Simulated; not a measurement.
## GdSe, one cell by several methods

```yaml
crystal:
  lattice:
    - [0.00000, 2.88550, 2.88550]
    - [2.88550, 0.00000, 2.88550]
    - [2.88550, 2.88550, 0.00000]
  atoms:
    - { symbol: Gd, position: [0.00000, 0.00000, 0.00000] }
    - { symbol: Se, position: [0.50000, 0.50000, 0.50000] }
```

Atom numbers follow the list: Gd1, Se2.

The cell is COD entry 9008640, as deposited and not checked against the literature; nothing was relaxed.

Semilocal functionals without a Hubbard term describe localised f shells poorly; where the shell is localised, the real material differs.

The magnetic state is the one reached from the start moments; no search over orders was made, so it needn't be the ground state.

No spin–orbit coupling, which matters for the heavy atoms here.

Methods: DFT, r2SCAN, PAW with the program's default frozen-core files, scalar-relativistic; DFT, r2SCAN, all-electron LAPW, scalar-relativistic.

For PAW: a Γ-centred 12×12×12 k mesh, Fermi–Dirac smearing of 0.05 eV, cutoff 500 eV, spin-polarised from start moments Gd1 7 μB; the PAW files were made with PBE, and the program remakes their frozen cores for this functional. LAPW targets a basis error of 0.25 meV/atom. The runs share mesh, smearing and spin set-up. Plane-wave (PAW) pressures include the program's estimate of the Pulay term.

Stress and pressure are positive in compression.

Levels count from the Fermi level.

```tsv
quantity	PAW	LAPW
pressure (GPa)	2.24	2.25
moment of the cell (μB)	7.054	7.047
highest filled spin-up level at X (eV)	-2.373	-2.363
lowest empty spin-up level at X (eV)	1.622	?
highest filled spin-up level at W (eV)	-5.195	-5.194
lowest empty spin-up level at W (eV)	?	0.786
highest filled spin-up level at Γ (eV)	-0.425	?
```

(1) Give the missing entry: row "lowest empty spin-up level at W (eV)", column "PAW".

(2) Fill in "LAPW" for the row "highest filled spin-up level at Γ (eV)".

(3) Give the missing entry: row "lowest empty spin-up level at X (eV)", column "LAPW".

## Answers

(1) 0.777.

(2) -0.414.

(3) 1.633.

Of two timed runs behind this (inputs of 2 atoms), the shorter needed 50 s of wall time and the longer 3.8 min, on one thread (processor not recorded). Launch command: `dft run input.yaml --threads 1 --pin off --max-ram 3072MiB --backend cpu --events-out ev --progress --plain --runs-dir out`. The program was a development build.
